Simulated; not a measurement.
# InAs (F-43m): settings compared, part 3 of 3

Earlier steps stand in the parts before.

## (4) Band structure, PBEsol, spin-orbit coupling, no magnetisation

Input file input.yaml:

```yaml
crystal:
  lattice:
    - [0.0, 3.018, 3.018]
    - [3.018, 0.0, 3.018]
    - [3.018, 3.018, 0.0]
  atoms:
    - { symbol: In, position: [0.0, 0.0, 0.0] }
    - { symbol: As, position: [0.75, 0.75, 0.75] }
hamiltonian:
  xc: pbesol
  pseudopotentials: { kind: paw_fr }
magnetization:
  noncollinear: true
  spin_orbit: true
kpoints:
  mp_grid: { grid: [6, 6, 6] }
  band_path:
    path:
      - [[0.0, 0.0, 0.0], [0.5, 0.0, 0.5], [0.5, 0.25, 0.75], [0.375, 0.375, 0.75], [0.0, 0.0, 0.0], [0.5, 0.5, 0.5], [0.625, 0.25, 0.625], [0.5, 0.25, 0.75], [0.5, 0.5, 0.5], [0.375, 0.375, 0.75]]
      - [[0.625, 0.25, 0.625], [0.5, 0.0, 0.5]]
    npoints: 14
scf:
  occupations: { method: fermi_dirac, width: 0.05 }
  n_extra_bands: 6
output:
  forces: true
  stress: true
  eigenvalues: true
  fatbands: true
```

Potentials or basis: built-in PAW.

Launch:

```
$ dft run input.yaml --threads 2 --pin off --max-ram 5632MiB --backend cpu --events-out ev --progress --plain --runs-dir out
```

What it wrote:

```text
Warning: RAYON_NUM_THREADS=2 ignored (pool sized by the plan → 2); use --threads N
scf.n_extra_bands = 6 over 28 filled bands (N_el = 28.0): the run solves 34 bands
Engine: dft, x86_64-unknown-linux-gnu
Pseudopotentials: kind: paw_fr
Pseudopotential: In, paw_fr, valence charge 13, recommended cutoff 420 eV (normal), In.paw#standard-fr
Pseudopotential: As, paw_fr, valence charge 15, recommended cutoff 420 eV (normal), As.paw#standard-fr
Functional definition: PBEsol
  exchange = pbesol_x
  correlation = pbesol_c
non-collinear run that drives no moment, with spin-orbit: no starting moment large enough to seed its density (crystal.atoms[].spin), no starting occupations that ask for one, no magnetisation constraint and no magnetic field, so the semilocal B_xc is pinned to zero
Crystal: 2 atoms, lattice volume = 54.978 Å³
Basis set: ecut = 420 eV, 1067 PW (Γ), exchange–correlation on 60×60×60 points (8 copies of the dense FFT grid, shifted against one another)
Bands: 34, of which v1, the nominal top of the filled ones, is band 28 counted from 1 (27 counted from 0)
Symmetry: 24 space group operations + 24 with time reversal
Magnetic group: BNS 216.75 (UNI 1577), of the structure as read, at distance tolerance 3.8e-5 Å
k-points: 16 of 216 (time reversal used)
Projection manifold: j_resolved (fully-relativistic pseudo-atomic orbitals)
Non-local potential: In, projectors of the file, l = 0: 2, l = 1: 4, l = 2: 4, l = 3: 4
Non-local potential: As, projectors of the file, l = 0: 2, l = 1: 4, l = 2: 6, l = 3: 2
PAW form: soft (Blöchl's): semilocal exchange-correlation on the pseudo side does not see the compensation charge
PAW frozen core: In, regenerated for the run's functional, and the local potential with it (the file was generated under x = pbe(κ = 0.804, μ = 0.2195149727645171), c = pbe(β = 0.06672455060314922))
PAW frozen core: As, regenerated for the run's functional, and the local potential with it (the file was generated under x = pbe(κ = 0.804, μ = 0.2195149727645171), c = pbe(β = 0.06672455060314922))
PAW one-centre angular grid: In, 590 points (default); XC on 64 Gauss nodes
PAW one-centre angular grid: As, 590 points (default); XC on 64 Gauss nodes
Initial density: superposition of atomic densities (chi_scale 0.1, normalization cell, long waves kept (reshape's long-wave potential 0.00 eV rms))
Initial wavefunctions: pseudopotential atomic-orbital guess
Functional: x = pbesol(κ = 0.804, μ = 0.12345679012345678), c = pbesol(β = 0.046)
SCF iter   1: F=—  HF=-10340.891194 eV  |F-HF|=—  |Δ(HF+E_count)|=         —  Δρ=2.88e-2  dr2=3.63e-1  dr2_m=0.00e0 (ungated)  ethr=3.10e-3  |M|=0.00e0 ∫|m|=0.00e0 μB  |m|>n=0.0e0 m-floor=0.0e0 τ_xc=0.0e0  β_m=0.30  ⟨swp⟩=8.1  Hψ=2721  notcnv=0
preconditioner: auto → none  [insulator: Δε(μ)=0.901 eV  Ē_g=14.056 eV  σ=0.050 eV  W_gap=0.51  n_scr=14 (ndim 8)  ℏωp=21.2 eV  f_vac=0.006  D(μ)=0.10/eV (n_scr^D=0)  ε∞_Penn≈3.3]
SCF iter   2: F=—  HF=-10340.836783 eV  |F-HF|=—  |Δ(HF+E_count)|=   5.44e-2  Δρ=1.91e-2  dr2=1.52e-1  dr2_m=0.00e0 (ungated)  ethr=1.29e-3  |M|=0.00e0 ∫|m|=0.00e0 μB  |m|>n=0.0e0 m-floor=0.0e0 τ_xc=0.0e0  β_m=0.58  ⟨swp⟩=1.1  Hψ=677  notcnv=0  defer=2
SCF iter   3: F=—  HF=-10340.805091 eV  |F-HF|=—  |Δ(HF+E_count)|=   3.17e-2  Δρ=1.99e-3  dr2=1.06e-3  dr2_m=0.00e0 (ungated)  ethr=5.42e-4  |M|=0.00e0 ∫|m|=0.00e0 μB  |m|>n=0.0e0 m-floor=0.0e0 τ_xc=0.0e0  β_m=0.57  ⟨swp⟩=3.0  Hψ=1040  notcnv=0  defer=24
SCF iter   4: F=—  HF=-10340.804824 eV  |F-HF|=—  |Δ(HF+E_count)|=   2.67e-4  Δρ=5.18e-4  dr2=6.71e-5  dr2_m=0.00e0 (ungated)  ethr=3.77e-6  |M|=0.00e0 ∫|m|=0.00e0 μB  |m|>n=0.0e0 m-floor=0.0e0 τ_xc=0.0e0  β_m=0.60  ⟨swp⟩=2.0  Hψ=970  notcnv=0  defer=24
SCF iter   5: F=—  HF=-10340.804845 eV  |F-HF|=—  |Δ(HF+E_count)|=   2.08e-5  Δρ=1.35e-4  dr2=5.65e-6  dr2_m=0.00e0 (ungated)  ethr=2.40e-7  |M|=0.00e0 ∫|m|=0.00e0 μB  |m|>n=0.0e0 m-floor=0.0e0 τ_xc=0.0e0  β_m=0.70  ⟨swp⟩=3.0  Hψ=950  notcnv=0  defer=24
SCF iter   6: F=—  HF=-10340.804849 eV  |F-HF|=—  |Δ(HF+E_count)|=   3.94e-6  Δρ=5.98e-5  dr2=2.11e-6  dr2_m=0.00e0 (ungated)  ethr=2.02e-8  |M|=0.00e0 ∫|m|=0.00e0 μB  |m|>n=0.0e0 m-floor=0.0e0 τ_xc=0.0e0  β_m=0.59  ⟨swp⟩=2.0  Hψ=810  notcnv=0  defer=24
SCF iter   7: F=-10340.804848 eV  HF=-10340.804848 eV  |F-HF|=2.28e-8  |Δ(HF+E_count)|=   7.06e-7  Δρ=1.03e-5  dr2=3.81e-8  dr2_m=0.00e0 (ungated)  ethr=3.57e-10  |M|=0.00e0 ∫|m|=0.00e0 μB  |m|>n=0.0e0 m-floor=0.0e0 τ_xc=0.0e0  ⟨swp⟩=7.1  Hψ=2674  notcnv=0
SCF 1 converged in 7 iterations: F = -10340.804848 eV  dr2 = 3.81e-8
NSCF: frozen V_eff on 142 k-points
SCF converged after 7 iterations
Magnetization: |M| = 0.0000 μB,  M = (+0.0000, +0.0000, +0.0000) μB
Absolute magnetization: 0.0000 μB (∫|m|)
  site 0: m = (+0.0000, +0.0000, +0.0000) μB, |m| = 0.0000 μB  (R = 1.08 Å)
  site 1: m = (+0.0000, +0.0000, +0.0000) μB, |m| = 0.0000 μB  (R = 1.08 Å)
Free energy (F): -10340.804848 eV
Harris-Foulkes:  -10340.804848 eV  (|F-HF|=2.28e-8)
Internal energy: -10340.804153 eV  (E = F + TS)
E sigma→0 (E₀):  -10340.804501 eV
Entropy (-TS):   -0.000695 eV (-0.348 meV/atom)
Fermi energy:    7.904159 eV
--- Per-component energies (eV) ---
  E_band       = -313.656237
  E_kinetic    = 347.605108
  E_local      = -3270.516691  (includes V_loc(G=0)·N_el)
  E_nonlocal   = -299.370074
  E_hartree    = 1580.565080
  E_xc         = -292.273200
  E_vxc        = -179.263483  (∫ρ·V_xc dr)
  E_paw        = -5880.223945  (= ΣΔE_a)
  E_vpaw       = -73.232350  (= ΣTr[D̂ρ^β])
  E_aug_tail   = 0.000034  (compensation charges beyond the density's cutoff)
  E_ewald      = -2527.799418
  E_core_change = 1.208952  (= ΣΔE_core)
  E_smearing   = -0.000695  (= −TS)
  E_closure    = 0.000000  (closes the sum)
  Σ components = -10340.804848   (vs F -10340.804848, Δ=0.00e0)
--- Forces (eV/Å), atoms counted from 1 ---
  atom   1  In    -0.00000000     0.00000000     0.00000000
  atom   2  As     0.00000000    -0.00000000    -0.00000000
  max |Σ_I F_I| component: 2.44e-16 eV/Å
--- Stress (GPa, compression-positive) ---
        1.515629       0.000000      -0.000000
       -0.000000       1.515629       0.000000
       -0.000000       0.000000       1.515629
  P = ⅓ Tr σ = 1.5156 GPa (15.156 kbar)
--- Band table (eV; the first three rows and the last of 16) ---
  k-point 0: bands = ["-27.6521", "-27.6521", "-27.6521", "-27.6521", "-26.9278", "-26.9278", "-26.9227", "-26.9227", "-26.9227", "-26.9227", "-7.0171", "-7.0171", "-7.0171", "-7.0171", "-6.2254", "-6.2254", "-6.1356", "-6.1356", "-6.1356", "-6.1356", "-4.1379", "-4.1379", "7.5283", "7.5283", "7.5498", "7.5498", "7.9026", "7.9026", "7.9026", "7.9026", "11.3302", "11.3302", "11.8025", "11.8025"]
  k-point 1: bands = ["-27.6521", "-27.6521", "-27.6521", "-27.6520", "-26.9278", "-26.9278", "-26.9227", "-26.9227", "-26.9227", "-26.9226", "-7.0245", "-7.0245", "-7.0193", "-7.0105", "-6.2327", "-6.2327", "-6.1489", "-6.1489", "-6.1327", "-6.1220", "-3.8487", "-3.8487", "5.2400", "5.2400", "7.3411", "7.3411", "7.5798", "7.5914", "8.9823", "8.9823", "11.8735", "11.8735", "12.1181", "12.1181"]
  k-point 2: bands = ["-27.6521", "-27.6520", "-27.6520", "-27.6520", "-26.9277", "-26.9277", "-26.9227", "-26.9227", "-26.9225", "-26.9224", "-7.0410", "-7.0410", "-7.0153", "-7.0065", "-6.2443", "-6.2443", "-6.1678", "-6.1678", "-6.1154", "-6.1047", "-3.1311", "-3.1311", "2.9942", "2.9942", "6.8505", "6.8505", "7.0983", "7.1082", "8.8284", "8.8284", "12.3419", "12.3419", "12.5701", "12.5723"]
  k-point 15: bands = ["-27.6521", "-27.6520", "-27.6520", "-27.6518", "-26.9275", "-26.9275", "-26.9227", "-26.9225", "-26.9225", "-26.9224", "-7.1110", "-7.0477", "-6.9847", "-6.9731", "-6.3383", "-6.2092", "-6.1416", "-6.1349", "-6.1171", "-6.1011", "-2.0460", "-2.0409", "1.9725", "2.0201", "4.8787", "4.9148", "4.9659", "5.0370", "10.7396", "10.8274", "11.1381", "11.2320", "14.0869", "14.2445"]
```

Wall time 29 s (2 threads of Intel Xeon at 2.70GHz, shared host); peak memory 0.59 GiB.

Results:

| Property | Result |
| --- | --- |
| Free energy | -10340.8048 eV |
| Pressure | 1.5 GPa |
| Band gap on the k mesh | none (metal or under the smearing width) |

Levels at the corners of the path, in eV from the Fermi level:
```csv
point,band 24,band 25,band 26,band 27,band 28,band 29,band 30,band 31,band 32,band 33
Γ,-0.38,-0.35,-0.35,0.00,0.00,0.00,0.00,3.43,3.43,3.90
X,-6.01,-2.49,-2.49,-2.48,-2.48,1.32,1.32,1.87,1.87,8.93
W,-5.84,-3.18,-3.12,-3.08,-2.98,3.97,4.10,4.14,4.16,4.68
K,-5.85,-3.46,-3.45,-2.10,-2.10,1.90,1.91,4.08,4.13,7.01
Γ,-0.38,-0.35,-0.35,0.00,0.00,0.00,0.00,3.43,3.43,3.90
L,-5.95,-1.25,-1.25,-1.00,-1.00,0.77,0.77,4.42,4.42,4.60
U,-5.85,-3.46,-3.45,-2.10,-2.10,1.90,1.91,4.08,4.13,7.01
W,-5.84,-3.18,-3.12,-3.08,-2.98,3.97,4.10,4.14,4.16,4.68
L,-5.95,-1.25,-1.25,-1.00,-1.00,0.77,0.77,4.42,4.42,4.60
K,-5.85,-3.46,-3.45,-2.10,-2.10,1.90,1.91,4.08,4.13,7.01
U,-5.85,-3.46,-3.45,-2.10,-2.10,1.90,1.91,4.08,4.13,7.01
X,-6.01,-2.49,-2.49,-2.48,-2.48,1.32,1.32,1.87,1.87,8.93
```

Caveat: the PAW data sets come from PBE, with cores solved anew for the run's functional, which leaves a small shift of forces and pressure; this crystal is a semiconductor, whose small gap the functional closes, so the metal is an error of the method.

## (5) Summary

```csv
task,level,spin,atoms under strain,q mesh,points for each segment of the path,gap on the mesh (eV),pressure (GPa)
elastic constants,PBE,off,relaxed,-,-,none,4.4
phonons,PBE,off,-,2 × 2 × 2,8,none,-
band structure,PBEsol,"SOC, no magnetisation",-,-,14,none,1.5
```

Alike in all rows: potentials or basis built-in PAW; cell as given; k mesh 6 × 6 × 6; cutoff (eV) 420; smearing fermi-dirac 0.05 eV.

Caveats: this crystal is a semiconductor, whose small gap the functional closes, so the metal is an error of the method; the cell is more than 3 GPa from zero pressure, which shifts response properties (some runs); elastic constants of metals need much finer meshes, so these are rough (some runs); the PAW data sets come from PBE, with cores solved anew for the run's functional, which leaves a small shift of forces and pressure (some runs).

Absolute energies hang on the potentials; compare differences alone.

## (6) Comparison with measurements

Step 2. A measured gap of InAs is 0.418 eV (direct; 4.2 K; a printed reference work, data compilation); the calculated 0.00 eV misses it by -0.42 eV. Spin-orbit coupling on As, In is left out. The value is that of PBE on a finite k mesh, which can miss the band edges, without temperature or zero-point motion. Semilocal functionals fall short of measured gaps as a rule.

Step 3. Against the measured gap of InAs, 0.418 eV (direct; 4.2 K; a printed reference work, data compilation), the calculated 0.00 eV is off by -0.42 eV. Spin-orbit coupling on As, In is left out. The value is that of PBE on a finite k mesh, which can miss the band edges, without temperature or zero-point motion. Semilocal functionals fall short of measured gaps as a rule.

Step 4. Measured gap of InAs: 0.418 eV (direct; 4.2 K; a printed reference work, data compilation). This calculation gives 0.00 eV (-0.42 eV). The value is that of PBEsol on a finite k mesh, which can miss the band edges, without temperature or zero-point motion. Semilocal functionals fall short of measured gaps as a rule.
